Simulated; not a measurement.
# How much do the gradients of BN with oxygen replacing N depend on the method?

Cell: a supercell of BN (space group P6_3/mmc) built from an entry of the Crystallography Open Database (COD), with the ions relaxed around the defect (PBE).

```cif
data_B18N17O
_symmetry_space_group_name_H-M 'P-6m2'
_symmetry_Int_Tables_number 187
_cell_length_a 7.4947
_cell_length_b 7.4947
_cell_length_c 6.6357
_cell_angle_alpha 90.000
_cell_angle_beta 90.000
_cell_angle_gamma 120.000
loop_
_atom_site_label
_atom_site_type_symbol
_atom_site_symmetry_multiplicity
_atom_site_Wyckoff_symbol
_atom_site_fract_x
_atom_site_fract_y
_atom_site_fract_z
B1 B 1 a 0.0000 0.0000 0.0000
B2 B 6 l 0.9998 0.3335 0.0000
B6 B 1 c 0.3333 0.6667 0.0000
B8 B 1 e 0.6667 0.3333 0.0000
B10 B 3 k 0.1144 0.8856 0.5000
B12 B 3 k 0.1114 0.5557 0.5000
B14 B 3 k 0.4458 0.2229 0.5000
O O 1 b 0.0000 0.0000 0.5000
N20 N 6 m 0.9995 0.3323 0.5000
N24 N 1 d 0.3333 0.6667 0.5000
N26 N 1 f 0.6667 0.3333 0.5000
N28 N 3 j 0.1111 0.8889 0.0000
N30 N 3 j 0.1111 0.5556 0.0000
N32 N 3 j 0.4444 0.2222 0.0000
```

One atom of each set is listed.

First run. All values are calculated (DFT, PBE, plane waves and PAW, scalar-relativistic, collinear spin, 420 eV cutoff, Γ-centred 3×3×3 k-points, Fermi–Dirac smearing 0.01 eV), not measured. Start moments as typed (μB): 1 on each O, none on the rest.

| site | V_zz (10²¹ V/m²) | η | m (μB) |
| --- | --- | --- | --- |
| B1 | 2.68 | 0.00 | 0.01 |
| B2 | 2.73 | 0.02 | 0.00 |
| B6 | 2.68 | 0.00 | 0.00 |
| B8 | 2.77 | 0.00 | 0.00 |
| B10 | -2.20 | 0.32 | 0.03 |
| B12 | 2.45 | 0.07 | 0.01 |
| B14 | 2.15 | 0.12 | 0.03 |
| O | -9.06 | 0.00 | 0.00 |
| N20 | 0.59 | 0.45 | -0.01 |
| N24 | -0.23 | 0.00 | 0.00 |
| N26 | -0.011 | 0.00 | -0.01 |
| N28 | 0.043 | 0.81 | 0.00 |
| N30 | -0.14 | 0.11 | 0.00 |
| N32 | -0.12 | 0.08 | 0.00 |

Second run. The same atoms and settings, except that the functional is r2SCAN and the cutoff is 500 eV.

Task: What does the second run give?

Result: 

```json
{"site": "B1", "V_zz": "2.73", "η": "0.00", "change of V_zz": "+0.05", "m (μB)": "0.00"}
{"site": "B2", "V_zz": "2.81", "η": "0.02", "change of V_zz": "+0.08", "m (μB)": "0.00"}
{"site": "B6", "V_zz": "2.77", "η": "0.00", "change of V_zz": "+0.09", "m (μB)": "0.00"}
{"site": "B8", "V_zz": "2.88", "η": "0.00", "change of V_zz": "+0.11", "m (μB)": "0.00"}
{"site": "B10", "V_zz": "-2.34", "η": "0.42", "change of V_zz": "-0.14", "m (μB)": "0.00"}
{"site": "B12", "V_zz": "2.66", "η": "0.07", "change of V_zz": "+0.21", "m (μB)": "0.00"}
{"site": "B14", "V_zz": "2.31", "η": "0.12", "change of V_zz": "+0.16", "m (μB)": "0.00"}
{"site": "O", "V_zz": "-8.78", "η": "0.00", "change of V_zz": "+0.28", "m (μB)": "0.00"}
{"site": "N20", "V_zz": "0.66", "η": "0.46", "change of V_zz": "+0.07", "m (μB)": "0.00"}
{"site": "N24", "V_zz": "-0.37", "η": "0.00", "change of V_zz": "-0.14", "m (μB)": "0.00"}
{"site": "N26", "V_zz": "-0.044", "η": "0.00", "change of V_zz": "-0.03", "m (μB)": "0.00"}
{"site": "N28", "V_zz": "-0.024", "η": "0.86", "change of V_zz": "–", "m (μB)": "0.00"}
{"site": "N30", "V_zz": "-0.12", "η": "0.11", "change of V_zz": "+0.02", "m (μB)": "0.00"}
{"site": "N32", "V_zz": "-0.12", "η": "0.03", "change of V_zz": "0.00", "m (μB)": "0.00"}
```

The largest change of V_zz along a kept axis is on O, from -9.06 to -8.78. In per cent, |V_zz| changes by +2 to +9 on B, -3 on O (all sites that start above 2). On N28 the largest principal value lies along another axis in the second run, so the two V_zz can't be compared directly. The absolute magnetisation of the cell goes from 1.2 to 0.0 μB.

The defect repeats with the cell of 36 atoms, so it feels its images: sites between two images don't show the values beside a lone defect, and zeros or small values of η there can come from the images' arrangement. B and N carry a gradient in the pure host already, so the values there aren't the defect's effect alone. The relaxation keeps the site symmetry -6m2 of the start, so the impurity can't leave its site; a distortion that would localise the partly filled state isn't explored. The defect cell has no gap above 0.1 eV on its mesh, so the values can hang on the smearing and the k-mesh.
For the first run: The cell keeps the host's lattice, where the PBE pressure is 5 GPa. The run lost most of its start moments on O; a state with other moments may lie lower.
For the second run: The program didn't check the stability of this electronic state in full, so a lower one may lie near. The start moments die out, and the run ends without spin.

Cost: of two timed runs behind this (inputs of 36 atoms), the shorter needed 2.1 min of wall time and the longer 4.2 min, on one thread of Intel Xeon Platinum 8488C (Sapphire Rapids). Launch command: `dft run input.yaml --threads 1 --pin off --max-ram 3072MiB --backend cpu --events-out ev --progress --plain --runs-dir out`. The machines were shared, and the program was a development build.
